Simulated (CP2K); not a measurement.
# GaAs (P6_3mc) in CP2K: settings compared

Aim: see how the results for GaAs move with the level of theory and the settings. Levels: PBEsol, LDA, r2SCAN, TB-mBJ. Tasks: band structure.

Everything below comes from runs of CP2K 2026.2. Logs are shortened: lines on timing, memory, paths and dates and some standing lists are left out, and cuts for length are marked.

## Step 1: The crystal as given

Symmetry: P6_3mc, No. 186, hexagonal system. Conventional cell: a = 3.994 Å, b = 3.994 Å, c = 6.586 Å, α = 90.00°, β = 90.00°, γ = 120.00°. Around As (site symmetry 3m) lie 4 Ga at 2.45 to 2.46 Å. Around Ga (site symmetry 3m) lie 4 As at 2.45 to 2.46 Å.

Measurements of this composition are mostly on another form, of space group No. 216.

## Step 2: Band structure, PBEsol

Input file gaas_bands.inp:

```
&GLOBAL
  PROJECT gaas_bands
  RUN_TYPE ENERGY_FORCE
  PRINT_LEVEL LOW
&END GLOBAL
&FORCE_EVAL
  METHOD QS
  STRESS_TENSOR ANALYTICAL
  &DFT
    BASIS_SET_FILE_NAME BASIS_MOLOPT_UZH
    POTENTIAL_FILE_NAME POTENTIAL_UZH
    &MGRID
      CUTOFF 450
      REL_CUTOFF 60
      NGRIDS 5
    &END MGRID
    &QS
      METHOD GPW
      EPS_DEFAULT 1.0E-10
    &END QS
    &KPOINTS
      SCHEME MONKHORST-PACK 8 8 4
      GAMMA_CENTERED T
      SYMMETRY T
      SYMMETRY_BACKEND SPGLIB
    &END KPOINTS
    &SCF
      SCF_GUESS ATOMIC
      EPS_SCF 1.0E-6
      MAX_SCF 100
      ADDED_MOS 14
      CHOLESKY OFF
      EPS_EIGVAL 1.0E-7
      &DIAGONALIZATION ON
        ALGORITHM STANDARD
      &END DIAGONALIZATION
      &MIXING ON
        METHOD BROYDEN_MIXING
        ALPHA 0.4
        BETA 1.5
        NBUFFER 8
      &END MIXING
      &SMEAR ON
        METHOD FERMI_DIRAC
        ELECTRONIC_TEMPERATURE [K] 1160.452
      &END SMEAR
    &END SCF
    &XC
      &XC_FUNCTIONAL
        &GGA_X_PBE_SOL
        &END GGA_X_PBE_SOL
        &GGA_C_PBE_SOL
        &END GGA_C_PBE_SOL
      &END XC_FUNCTIONAL
    &END XC
    &PRINT
      &KPOINTS ON
      &END KPOINTS
      &MULLIKEN ON
      &END MULLIKEN
      &MO ON
        ENERGIES T
        OCCUPATION_NUMBERS T
        &EACH
          QS_SCF 0
        &END EACH
        ADD_LAST NUMERIC
      &END MO
      &LOWDIN ON
      &END LOWDIN
      &HIRSHFELD ON
        SHAPE_FUNCTION DENSITY
      &END HIRSHFELD
      &BAND_STRUCTURE
        FILE_NAME bands.bs
        ADDED_MOS 4
        &KPOINT_SET
          UNITS B_VECTOR
          NPOINTS 10
          SPECIAL_POINT GAMMA 0.00000000 0.00000000 0.00000000
          SPECIAL_POINT M 0.50000000 0.00000000 0.00000000
          SPECIAL_POINT K 0.33333333 0.33333333 0.00000000
          SPECIAL_POINT GAMMA 0.00000000 0.00000000 0.00000000
          SPECIAL_POINT A 0.00000000 0.00000000 0.50000000
          SPECIAL_POINT L 0.50000000 0.00000000 0.50000000
          SPECIAL_POINT H 0.33333333 0.33333333 0.50000000
          SPECIAL_POINT A 0.00000000 0.00000000 0.50000000
        &END KPOINT_SET
        &KPOINT_SET
          UNITS B_VECTOR
          NPOINTS 10
          SPECIAL_POINT L 0.50000000 0.00000000 0.50000000
          SPECIAL_POINT M 0.50000000 0.00000000 0.00000000
        &END KPOINT_SET
        &KPOINT_SET
          UNITS B_VECTOR
          NPOINTS 10
          SPECIAL_POINT K 0.33333333 0.33333333 0.00000000
          SPECIAL_POINT H 0.33333333 0.33333333 0.50000000
        &END KPOINT_SET
      &END BAND_STRUCTURE
    &END PRINT
  &END DFT
  &SUBSYS
    &CELL
      A 3.9935904432 0.0000000000 0.0000000000
      B -1.9967952216 3.4585507761 0.0000000000
      C 0.0000000000 0.0000000000 6.5861091900
      PERIODIC XYZ
    &END CELL
    &COORD
      As  1.9967952218 1.1528502586 5.7563641512
      As  -0.0000000002 2.3057005175 2.4633095562
      Ga  1.9967952218 1.1528502586 3.2929498759
      Ga  -0.0000000002 2.3057005175 6.5860044709
    &END COORD
    &KIND As
      BASIS_SET TZVP-MOLOPT-PBE-GTH-q5
      POTENTIAL GTH-PBE-q5
    &END KIND
    &KIND Ga
      BASIS_SET TZVP-MOLOPT-PBE-GTH-q13
      POTENTIAL GTH-PBE-q13
    &END KIND
    &PRINT
      &ATOMIC_COORDINATES ON
      &END ATOMIC_COORDINATES
      &CELL ON
      &END CELL
      &SYMMETRY ON
      &END SYMMETRY
    &END PRINT
  &END SUBSYS
  &PRINT
    &FORCES ON
    &END FORCES
    &STRESS_TENSOR ON
    &END STRESS_TENSOR
  &END PRINT
&END FORCE_EVAL
```

Potentials or basis: POTENTIAL_UZH As GTH-PBE-q5, Ga GTH-PBE-q13; TZVP-MOLOPT-PBE-GTH basis.

Command:

```console
OMP_NUM_THREADS=1 mpirun -n 4 cp2k.psmp -i gaas_bands.inp -o gaas_bands.out
```

gaas_bands.out:

```text

 CP2K| version string:                                       CP2K version 2026.2
 CP2K| Input file name                                            gaas_bands.inp

 GLOBAL| Force Environment number                                              1
 GLOBAL| Basis set file name                                    BASIS_MOLOPT_UZH
 GLOBAL| Potential file name                                       POTENTIAL_UZH
 GLOBAL| MM Potential file name                                     MM_POTENTIAL
 GLOBAL| Coordinate file name                                      __STD_INPUT__
 GLOBAL| Method name                                                        CP2K
 GLOBAL| Project name                                                 gaas_bands
 GLOBAL| Run type                                                   ENERGY_FORCE
 GLOBAL| FFT library                                                       FFTW3
 GLOBAL| Diagonalization library                                       ScaLAPACK
 GLOBAL| Cholesky decomposition library                                ScaLAPACK
 GLOBAL| DGEMM library                                                      BLAS
 GLOBAL| Direct generalized diagonalization requested                          F
 GLOBAL| Matrix multiplication library                                 ScaLAPACK
 GLOBAL| Global print level                                                  LOW
 GLOBAL| Total number of message passing processes                             4
 GLOBAL| Number of threads for this process                                    1
 GLOBAL| CPU model name            Intel(R) Xeon(R) Platinum 8375C CPU @ 2.90GHz

 CELL| Volume [angstrom^3]:                                            90.967573
 CELL| Vector a [angstrom]:       3.994     0.000     0.000   |a| =     3.993590
 CELL| Vector b [angstrom]:      -1.997     3.459     0.000   |b| =     3.993590
 CELL| Vector c [angstrom]:       0.000     0.000     6.586   |c| =     6.586109
 CELL| Angle (b,c), alpha [degree]:                                    90.000000
 CELL| Angle (a,c), beta  [degree]:                                    90.000000
 CELL| Angle (a,b), gamma [degree]:                                   120.000000
 CELL| Numerically orthorhombic:                                              NO
 CELL| Periodicity                                                           XYZ

 CELL_REF| Volume [angstrom^3]:                                        90.967573
 CELL_REF| Vector a [angstrom     3.994     0.000     0.000   |a| =     3.993590
 CELL_REF| Vector b [angstrom    -1.997     3.459     0.000   |b| =     3.993590
 CELL_REF| Vector c [angstrom     0.000     0.000     6.586   |c| =     6.586109
 CELL_REF| Angle (b,c), alpha [degree]:                                90.000000
 CELL_REF| Angle (a,c), beta  [degree]:                                90.000000
 CELL_REF| Angle (a,b), gamma [degree]:                               120.000000
 CELL_REF| Numerically orthorhombic:                                          NO
 CELL_REF| Periodicity                                                       XYZ
[... 9 lines left out ...]
 TOTAL NUMBERS AND MAXIMUM NUMBERS

  Total number of            - Atomic kinds:                                   2
                             - Atoms:                                          4
                             - Shell sets:                                     4
                             - Shells:                                        34
                             - Primitive Cartesian functions:                 20
                             - Cartesian basis functions:                    116
                             - Spherical basis functions:                    102

  Maximum angular momentum of the orbital basis functions:                     3

 MODULE QUICKSTEP: ATOMIC COORDINATES IN ANGSTROM

   Atom Kind Element         X             Y             Z       Z(eff)     Mass
      1    1 As   33      1.996795      1.152850      5.756364   5.0000  74.9216
      2    1 As   33     -0.000000      2.305701      2.463310   5.0000  74.9216
      3    2 Ga   31      1.996795      1.152850      3.292950  13.0000  69.7230
      4    2 Ga   31     -0.000000      2.305701      6.586004  13.0000  69.7230

 Crystal Symmetry Information
       International Symbol:                                              P6_3mc
       Point Group Symbol:                                                   6mm
       Schoenflies Symbol:                                                 C6v^4
       Number of Symmetry Operations:                                         12

 SCF PARAMETERS         Density guess:                                    ATOMIC
                        --------------------------------------------------------
[... 89 lines left out ...]
    10 Broy./Diag. 0.40E+00    1.8     0.00009925      -161.5080586544 -1.65E-04
    11 Broy./Diag. 0.40E+00    2.0     0.00003078      -161.5078214745  2.37E-04
    12 Broy./Diag. 0.40E+00    2.2     0.00000642      -161.5077132140  1.08E-04
    13 Broy./Diag. 0.40E+00    1.8     0.00000346      -161.5076770581  3.62E-05
    14 Broy./Diag. 0.40E+00    1.8     0.00000055      -161.5076805292 -3.47E-06

  *** SCF run converged in    14 steps ***

  Electronic density on regular grids:        -35.9999999262        0.0000000738
  Core density on regular grids:               35.9999999956       -0.0000000044
  Total charge density on r-space grids:        0.0000000694
  Total charge density g-space grids:           0.0000000694

  Overlap energy of the core charge distribution:               0.00000000994889
  Self energy of the core charge distribution:               -221.68208511689238
  Core Hamiltonian energy:                                     64.49069290875667
  Hartree energy:                                              18.89539884054360
  Exchange-correlation energy:                                -23.21162148313579
  Electronic entropic energy:                                  -0.00006568842448
  Fermi energy:                                                 0.16640250694742

  Total energy:                                              -161.50768052919403
  Total energy (extrapolated to T->0):                       -161.50764768498181

 MO| EIGENVALUES AND OCCUPATION NUMBERS FOR K POINT 1
 MO|
 MO|  Index      Eigenvalue [a.u.]        Eigenvalue [eV]             Occupation
 MO|      1              -0.390003             -10.612523               2.000000
 MO|      2              -0.389733             -10.605163               2.000000
 MO|      3              -0.385628             -10.493480               2.000000
 MO|      4              -0.385143             -10.480268               2.000000
 MO|      5              -0.384944             -10.474870               2.000000
 MO|      6              -0.384876             -10.473002               2.000000
[... 518 lines left out ...]
 MO|     31               0.608638              16.561879               0.000000
 MO|     32               0.631839              17.193216               0.000000
 MO| Sum:                                                              36.000000
 MO| E(Fermi):            0.166403 a.u.          4.528042 eV

 [... the levels of further k-points ...]

 !-----------------------------------------------------------------------------!
                     Mulliken Population Analysis

 #  Atom  Element  Kind  Atomic population                           Net charge
       1     As       1          4.634755                              0.365245
       2     As       1          4.634749                              0.365251
       3     Ga       2         13.365249                             -0.365249
       4     Ga       2         13.365248                             -0.365248
 # Total charge                             36.000000                 -0.000000

 !-----------------------------------------------------------------------------!

 !-----------------------------------------------------------------------------!
                           Hirshfeld Charges

  #Atom  Element  Kind  Ref Charge     Population                    Net charge
      1       As     1       5.000          5.114                        -0.114
      2       As     1       5.000          5.114                        -0.114
      3       Ga     2      13.000         12.886                         0.114
      4       Ga     2      13.000         12.886                         0.114

  Total Charge                                                           -0.000
 !-----------------------------------------------------------------------------!

 LOWDIN POPULATION ANALYSIS

 #  Atom  Element  Kind  Atomic population                           Net charge
       1     As       1          3.997117                              1.002883
       2     As       1          3.998387                              1.001613
       3     Ga       2         13.999181                             -0.999181
       4     Ga       2         14.005314                             -1.005314
 # Total charge                             36.000000                 -0.000000

 KPOINTS| Band Structure Calculation
 KPOINTS| Number of k-point sets                                               3
 KPOINTS| Number of added MOs/bands                                            4
 KPOINTS| Number of k-points in set    1                                      71
 KPOINTS| In units of b-vector [2pi/Bohr]
 KPOINTS| Special point     1       GAMMA     0.000000     0.000000     0.000000
 KPOINTS| Special point     2           M     0.500000     0.000000     0.000000
 KPOINTS| Special point     3           K     0.333333     0.333333     0.000000
 KPOINTS| Special point     4       GAMMA     0.000000     0.000000     0.000000
 KPOINTS| Special point     5           A     0.000000     0.000000     0.500000
 KPOINTS| Special point     6           L     0.500000     0.000000     0.500000
 KPOINTS| Special point     7           H     0.333333     0.333333     0.500000
 KPOINTS| Special point     8           A     0.000000     0.000000     0.500000
 KPOINTS| Number of k-points in set    2                                      11
 KPOINTS| In units of b-vector [2pi/Bohr]
 KPOINTS| Special point     1           L     0.500000     0.000000     0.500000
 KPOINTS| Special point     2           M     0.500000     0.000000     0.000000
 KPOINTS| Number of k-points in set    3                                      11
 KPOINTS| In units of b-vector [2pi/Bohr]
 KPOINTS| Special point     1           K     0.333333     0.333333     0.000000
 KPOINTS| Special point     2           H     0.333333     0.333333     0.500000

 ENERGY| Total FORCE_EVAL ( QS ) energy [hartree]           -161.507686124874539

 FORCES| Atomic forces [hartree/bohr]
 FORCES|   Atom     x               y               z               |f|
 FORCES|      1  1.39322587E-05 -8.12523101E-06 -3.48615048E-04   3.48987935E-04
 FORCES|      2 -1.39323494E-05  8.12552797E-06 -3.48563677E-04   3.48936630E-04
 FORCES|      3 -1.27920078E-05  7.20251815E-06  1.27733967E-03   1.27742403E-03
 FORCES|      4  1.27921025E-05 -7.20281927E-06  1.27734970E-03   1.27743405E-03
 FORCES| Sum     3.87943938E-12 -4.16085225E-12  1.85751064E-03
 FORCES| Total atomic force                                       1.85751064E-03

 STRESS| Analytical stress tensor [bar]
 STRESS|                        x                   y                   z
 STRESS|      x        1.25557684605E+04  -3.07351872603E+01   1.52285206806E-04
 STRESS|      y       -3.07351872603E+01   1.25207817350E+04   8.02988988363E-04
 STRESS|      z        1.52285206806E-04   8.02988988363E-04   1.36824130414E+04
 STRESS| 1/3 Trace                                             1.29196544123E+04
 STRESS| Determinant                                           2.15097236247E+12

 STRESS| Eigenvectors and eigenvalues of the analytical stress tensor [bar]
 STRESS|                        1                   2                   3
 STRESS| Eigenvalues   1.25029102922E+04   1.25736399034E+04   1.36824130414E+04
 STRESS|      x           0.502665609013      0.864480934154      0.000000116393
 STRESS|      y           0.864480934154     -0.502665609013      0.000000688180
 STRESS|      z          -0.000000653426      0.000000245305      1.000000000000
```

It took 35 s on 4 MPI ranks of Intel Xeon Platinum 8375C at 2.90GHz (Ice Lake), shared host.

Results:

```
Free energy             : -4394.8476 eV
Pressure                : 1.3 GPa
Band gap along the path : 0.32 eV, direct
Mulliken charges        : As +0.37; Ga -0.37 e
Hirshfeld charges       : As -0.11; Ga +0.11 e
```

Stress tensor (GPa, compression positive):
```
1.26 0.00 0.00
0.00 1.25 0.00
0.00 0.00 1.37
```

Levels at the corners of the path, in eV from the valence-band top:
| point | band 14 | band 15 | band 16 | band 17 | band 18 | band 19 | band 20 | band 21 | band 22 | band 23 |
| --- | --- | --- | --- | --- | --- | --- | --- | --- | --- | --- |
| Γ | -1.29 | -1.29 | -0.19 | 0.00 | 0.00 | 0.32 | 0.56 | 3.37 | 3.37 | 3.74 |
| M | -5.95 | -4.22 | -2.79 | -2.51 | -1.26 | 1.16 | 2.16 | 3.69 | 4.46 | 5.44 |
| K | -6.41 | -4.65 | -3.15 | -3.15 | -2.91 | 2.05 | 4.65 | 4.65 | 6.22 | 6.22 |
| Γ | -1.29 | -1.29 | -0.19 | 0.00 | 0.00 | 0.32 | 0.56 | 3.37 | 3.37 | 3.74 |
| A | -4.36 | -0.74 | -0.74 | -0.74 | -0.74 | 1.29 | 1.29 | 4.21 | 4.21 | 4.21 |
| L | -6.86 | -2.27 | -2.27 | -2.15 | -2.15 | 1.13 | 1.13 | 2.79 | 2.79 | 6.77 |
| H | -6.86 | -3.96 | -3.96 | -1.80 | -1.80 | 1.91 | 1.91 | 4.61 | 4.61 | 6.13 |
| A | -4.36 | -0.74 | -0.74 | -0.74 | -0.74 | 1.29 | 1.29 | 4.21 | 4.21 | 4.21 |
| L | -6.86 | -2.27 | -2.27 | -2.15 | -2.15 | 1.13 | 1.13 | 2.79 | 2.79 | 6.77 |
| M | -5.95 | -4.22 | -2.79 | -2.51 | -1.26 | 1.16 | 2.16 | 3.69 | 4.46 | 5.44 |
| K | -6.41 | -4.65 | -3.15 | -3.15 | -2.91 | 2.05 | 4.65 | 4.65 | 6.22 | 6.22 |
| H | -6.86 | -3.96 | -3.96 | -1.80 | -1.80 | 1.91 | 1.91 | 4.61 | 4.61 | 6.13 |

Caveat: Mulliken charges move with the basis; the potentials were made for another functional, which shifts forces and pressure; the basis of atomic orbitals isn't converged, which shifts pressures, moduli and gaps.

(Part 1 of 2 ends here.)
